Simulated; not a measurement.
# AlRh: stress in a strained cell

Aim: deform AlRh (x and y strained by -1.5 %, z held) and compute stress, forces and field gradients with LAPW, PAW and all-electron datasets made for the crystal.

Computed with an electronic-structure code (DFT r²SCAN, scalar-relativistic, unless a step's input says otherwise).

## Step 1: The system as given

It takes space group Pm-3m (No. 221, cubic). Conventional cell: a = 2.977 Å, b = 2.977 Å, c = 2.977 Å, α = 90.00°, β = 90.00°, γ = 90.00°. Around Al (site symmetry m-3m) lie 8 Rh at 2.58 Å. Rh (site symmetry m-3m) is surrounded by 8 Al at 2.58 Å.

Coordinates:

```
CELL_PARAMETERS angstrom
2.97732 0.00000 0.00000
0.00000 2.97732 0.00000
0.00000 0.00000 2.97732
ATOMIC_POSITIONS crystal
Al 0.00000 0.00000 0.00000
Rh 0.50000 0.50000 0.50000
```

Atoms are numbered in the order of the input: Al1, Rh2.

## Step 2: After the deformation

Space group Pm-3m before, P4/mmm after.

## Step 3: LAPW, all electrons

Input file input.yaml:

```yaml
crystal:
  lattice:
    - [2.932662633, 0.0, 0.0]
    - [0.0, 2.932662633, 0.0]
    - [0.0, 0.0, 2.97732247]
  atoms:
    - { symbol: Al, position: [0.0, 0.0, 0.0] }
    - { symbol: Rh, position: [0.5, 0.5, 0.5] }
kpoints:
  mp_grid: { grid: [11, 11, 11] }
scf:
  occupations: { method: fermi_dirac, width: 0.03 }
hamiltonian:
  xc: r2scan
  pseudopotentials: { kind: all_electron, lapw: { basis_error: 0.0005 } }
output:
  forces: true
  stress: true
  eigenvalues: true
```

Output, shortened:

```text
LAPW: plane waves up to 8.460 Å⁻¹, error target 5.0e-4 eV per atom; small_component_spin mean_spin; Al in spheres of 1.155 Å, 11 of its electrons in bands, Dirac shells []; Rh in spheres of 1.398 Å, 27 of its electrons in bands, Dirac shells []
[...]
Pseudopotentials: kind: all_electron
Pseudopotential: Al, LAPW, valence charge 11, Koelling and Harmon's equation, gaussian nucleus
Pseudopotential: Rh, LAPW, valence charge 27, Koelling and Harmon's equation, gaussian nucleus
Functional definition: r2SCAN
[...]
Crystal: 2 atoms, lattice volume = 25.606 Å³
Basis set: ecut = 272.71596526475855 eV, 253 PW (Γ), exchange–correlation at level 3
Bands: 23, of which v1, the nominal top of the filled ones, is band 19 counted from 1 (18 counted from 0)
Symmetry: 16 space group operations
Space group: P4/mmm (ITA 123), of the structure as read, at distance tolerance 2.9e-5 Å
k-points: 126 of 1331
[...]
SCF iter   1: F=—  HF=-136819.017009 eV  |F-HF|=—  |Δ(HF+E_count)|=         —  Δρ=2.86e-2  dr2=1.17e-1  dr2_τ=8.35e-1  ethr=3.05e-4  ⟨swp⟩=2.9  Hψ=19650  notcnv=0
[...]
the basis was enlarged: its passes take 3.5 MiB over the memory plan, 1 of 1 planned eigensolver slots
[...]
SCF iter   7: F=-136818.747845 eV  HF=-136818.747845 eV  |F-HF|=4.79e-8  |Δ(HF+E_count)|=   6.68e-7  Δρ=5.88e-6  dr2=3.29e-9  dr2_τ=2.89e-8  ethr=1.78e-10  ⟨swp⟩=3.0  Hψ=8739  notcnv=0
[...]
SCF converged after 7 iterations
Free energy (F): -136818.747845 eV
[...]
E sigma→0 (E₀):  -136818.746861 eV
Entropy (-TS):   -0.001969 eV (-0.985 meV/atom)
Fermi energy:    20.155352 eV
[...]
--- Forces (eV/Å), atoms counted from 1 ---
  atom   1  Al     0.00000000     0.00000000     0.00000000
  atom   2  Rh     0.00000000     0.00000000     0.00000000
[...]
--- Stress (GPa, compression-positive) ---
        8.311283       0.000000       0.000000
        0.000000       8.311283       0.000000
        0.000000       0.000000       5.338751
  P = ⅓ Tr σ = 7.3204 GPa (73.204 kbar)
--- Band table (eV; the first three rows and the last of 126) ---
  k-point 0: bands = ["-279.9593", "-279.9576", "-279.9509", "-279.9509", "-279.9488", "-86.8354", "-61.2199", "-46.5239", "-46.5239", "-46.5227", "-28.2854", "-28.2626", "-28.2626", "8.3972", "14.6244", "14.6342", "18.1025", "18.1025", "18.1971", "25.2338", "25.7476", "25.7476", "30.1536"]
[...]
```

Run time: 23 s. Hardware: 1 thread, shared host.

Read from it: pressure 7.32 GPa; no gap.

## Step 4: PAW with frozen cores

input.yaml, as its differences from that of step 3:

```diff
@@ -14,3 +14,3 @@
   xc: r2scan
-  pseudopotentials: { kind: all_electron, lapw: { basis_error: 0.0005 } }
+  pseudopotentials: { kind: paw }
 output:
@@ -19 +19,2 @@
   eigenvalues: true
+  efg: { contact_densities: true }
```

Output, shortened:

```text
Rh: output.efg is read without spin–orbit coupling, which moves field gradients at and beside such atoms by some per cent and up to a factor of two; PAW files take it under magnetization.noncollinear and magnetization.spin_orbit
[...]
Pseudopotentials: kind: paw
Pseudopotential: Al, paw, valence charge 3, recommended cutoff 500 eV (meta_gga)
Pseudopotential: Rh, paw, valence charge 17, recommended cutoff 500 eV (meta_gga)
[... 1 set-up line as earlier in the session ...]
[...]
Crystal: 2 atoms, lattice volume = 25.606 Å³
Basis set: ecut = 500 eV, 643 PW (Γ), exchange–correlation on 96×96×96 points (64 copies of the dense FFT grid, shifted against one another)
Bands: 14, of which v1, the nominal top of the filled ones, is band 10 counted from 1 (9 counted from 0)
[... 2 set-up lines as earlier in the session ...]
k-points: 126 of 1331
[...]
--- Forces (eV/Å), atoms counted from 1 ---
  atom   1  Al    -0.00000000     0.00000000     0.00000000
  atom   2  Rh     0.00000000     0.00000000     0.00000000
[...]
--- Stress (GPa, compression-positive) ---
        8.138001       0.000000       0.000000
        0.000000       8.138001       0.000000
        0.000000       0.000000       5.160917
  P = ⅓ Tr σ = 7.1456 GPa (71.456 kbar)
--- PAW observables at the nuclei: V_zz in 10²¹ V/m², potentials from the cell's mean, atoms counted from 1 ---
  atom   1  Al V_zz =    -0.030757   η = 0.0000   by run symmetry: allowed
            electrostatic potential = -1239.445948 V   contact ρ = 10064.960869 e/Å³
  atom   2  Rh V_zz =    +1.398036   η = 0.0000   by run symmetry: allowed
            electrostatic potential = -7024.788767 V   contact ρ = 789334.909678 e/Å³
--- Band table (eV; the first three rows and the last of 126) ---
  k-point 0: bands = ["-63.5819", "-30.6548", "-30.6319", "-30.6319", "6.0348", "12.2508", "12.2606", "15.7288", "15.7288", "15.8234", "22.8710", "23.3847", "23.3847", "27.7235"]
[...]
```

It took 7.3 s on 1 thread, shared host.

Result: pressure 7.15 GPa; no gap; Vzz Al1 -0.03 (η = 0.00), Rh2 1.40 (η = 0.00) (10²¹ V/m²).

## Step 5: Datasets made for this crystal

input.yaml, as its differences from that of step 4:

```diff
@@ -14,3 +14,3 @@
   xc: r2scan
-  pseudopotentials: { kind: paw }
+  pseudopotentials: { kind: all_electron, datasets: crystal }
 output:
```

Output, shortened:

```text
[...]
band count auto-derived: 19 (N_el = 28.0; filled up to band 14; 18 by the electrons, moments and atoms)
Rh: output.efg is read without spin–orbit coupling, which moves field gradients at and beside such atoms by some per cent and up to a factor of two; PAW files take it under magnetization.noncollinear and magnetization.spin_orbit
[...]
[... 1 set-up line as earlier in the session ...]
Pseudopotential: Al, paw, valence charge 11, recommended cutoff 280 eV (normal), Koelling and Harmon's equation, gaussian nucleus
Pseudopotential: Rh, paw, valence charge 17, recommended cutoff 280 eV (normal), Koelling and Harmon's equation, gaussian nucleus
[... 1 set-up line as earlier in the session ...]
[...]
Crystal: 2 atoms, lattice volume = 25.606 Å³
Basis set: ecut = 280 eV, 257 PW (Γ), exchange–correlation on 72×72×72 points (27 copies of the dense FFT grid, shifted against one another)
[...]
  atom   1  Al    -0.00000000    -0.00000000     0.00000000
  atom   2  Rh    -0.00000000     0.00000000     0.00000000
[...]
--- Stress (GPa, compression-positive) ---
        8.279819       0.000000       0.000000
        0.000000       8.279819       0.000000
        0.000000       0.000000       5.306157
  P = ⅓ Tr σ = 7.2886 GPa (72.886 kbar)
--- PAW observables at the nuclei: V_zz in 10²¹ V/m², potentials from the cell's mean, atoms counted from 1 ---
  atom   1  Al V_zz =    -0.037733   η = 0.0000   by run symmetry: allowed
            electrostatic potential = -1240.012105 V   contact ρ = 10068.574069 e/Å³
  atom   2  Rh V_zz =    +1.408382   η = 0.0000   by run symmetry: allowed
            electrostatic potential = -7025.477481 V   contact ρ = 788626.806965 e/Å³
--- Band table (eV; the first three rows and the last of 126) ---
  k-point 0: bands = ["-86.8352", "-61.2207", "-46.5237", "-46.5237", "-46.5225", "-28.2860", "-28.2632", "-28.2632", "8.3964", "14.6238", "14.6336", "18.1022", "18.1022", "18.1968", "25.2329", "25.7466", "25.7466"]
[...]
```

Wall time 22 s (1 thread, shared host).

This run gives: pressure 7.29 GPa; no gap; Vzz Al1 -0.04 (η = 0.00), Rh2 1.41 (η = 0.00) (10²¹ V/m²).

## Step 6: Stress and forces compared

Stress (GPa, compression positive):

```
          method    xx    yy    zz    yz    xz    xy
            LAPW  8.31  8.31  5.34  0.00  0.00  0.00
             PAW  8.14  8.14  5.16  0.00  0.00  0.00
crystal datasets  8.28  8.28  5.31  0.00  0.00  0.00
```

| method | pressure (GPa) | Vzz Al1 (10²¹ V/m²) | Vzz Rh2 (10²¹ V/m²) | SCF cycles, all passes | time |
| --- | --- | --- | --- | --- | --- |
| LAPW | 7.32 | – | – | 7 | 23 s |
| PAW | 7.15 | -0.03 | 1.40 | 7 | 7.3 s |
| crystal datasets | 7.29 | -0.04 | 1.41 | 11 | 22 s |

## Step 7: What came out

| quantity | value |
| --- | --- |
| pressure | LAPW 7.32, PAW 7.15, crystal datasets 7.29 GPa |
| largest shear or deviatoric stress (LAPW) | 1.98 GPa |

**Reading.** The largest part of the stress beyond the pressure is 1.98 GPa in size, in the zz component; the atoms are carried along and not relaxed. No run of the undeformed cell stands beside it, so the pressure holds what the given cell had before the change. PAW: stress within 0.18 GPa of LAPW. Crystal datasets: stress within 0.03 GPa of LAPW.
